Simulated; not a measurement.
# Y₃Mg: how the energy converges with the cutoff

Y₃Mg, Fm-3m, a = 7.837 Å. The structure is a Materials Project entry; whether it is the stable form wasn't checked. The program: PBE, PAW, cutoff varied, Γ-centred 10×10×10 mesh on 4 atoms, Gaussian smearing 0.10 eV; no spin polarisation. Single points at one geometry, the cutoff alone changed; ΔE is the energy at zero smearing over the run at 600 eV (runs within 0.3 meV/atom of it are left out). The runs up to 350 eV lie under the cutoff recommended for these PAW datasets.

| cutoff (eV) | ΔE (meV/atom) |
| --- | --- |
| 200 | 931.58 |
| 250 | 108.50 |
| 300 | 9.19 |
| 350 | ? |

Assume ΔE falls exponentially with the cutoff, fit y = ln ΔE against x, the cutoff in eV, to the other rows, and predict the missing value.

y = 6.837, 4.687, 2.218. Means x = 250.0, y = 4.5807; Σ(Δx)² = 5000, ΣΔxΔy = -230.9; the slope is their ratio. y = 16.13 − 0.04619 x, a factor of ten per 50 eV. At 350 eV this gives ΔE = 0.96 meV/atom. The run gave 0.60, a ratio of 1.60. Between neighbouring rows the decay runs from a factor of ten per 42 eV to one per 54 eV, so one exponential is only a rough guide.

Cost: 7 of the runs behind this (PBE single point; inputs of 4 atoms) took 1.7 to 5.4 s of wall time each (median 2.9 s), on 2 threads (processor not recorded). The program was a development build.
